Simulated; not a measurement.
# TaCuN2: the effect of functional

Crystal: TaCuN2.

```
Ta Cu N
1.0
     1.59875    0.92304    5.92667
    -1.59875    0.92304    5.92667
     0.00000   -1.84608    5.92667
Ta Cu N
1 1 2
Direct
  0.50000 0.50000 0.50000
  0.00000 0.00000 0.00000
  0.88100 0.88100 0.88100
  0.11900 0.11900 0.11900
```

The cell isn't the ideal one: volume scaled by 1.06.

Alike in all runs:

```yaml
Program: an electronic-structure code
Task: single point
Potentials_or_basis: all-electron LAPW, scalar-relativistic
Cutoff: 397 eV (chosen from the basis error)
Basis_error_allowed: 0.002 eV/atom
k_mesh: 10 × 10 × 10
Occupations: fermi-dirac, width 0.05 eV
Spin: no spin polarisation
```

```tsv
functional	gap on the mesh (eV)	pressure (GPa)	largest force (eV/Å)
LDA	0.92	-1.4	5.10
PBEsol	?	?	?
r2SCAN	1.33	5.9	5.47
```

What does the run with functional PBEsol give?

gap on the mesh 0.94 eV; pressure 3.2 GPa; largest force 5.20 eV/Å.

Caveats: spin-orbit coupling is left out, which moves the levels of the heavy elements; forces of over 1 eV/Å show positions far from the minimum, so gaps and moduli don't describe the material at rest.

A k mesh can miss the band edges.

Wall-clock times with 4 atoms in the input: LDA single point, 44 s; PBEsol single point, 49 s; r2SCAN single point, 59 s. They ran on 2 threads of Intel Xeon Platinum 8488C (Sapphire Rapids). Each time covers all that its run computed. The hosts were shared, and the program was a development build.
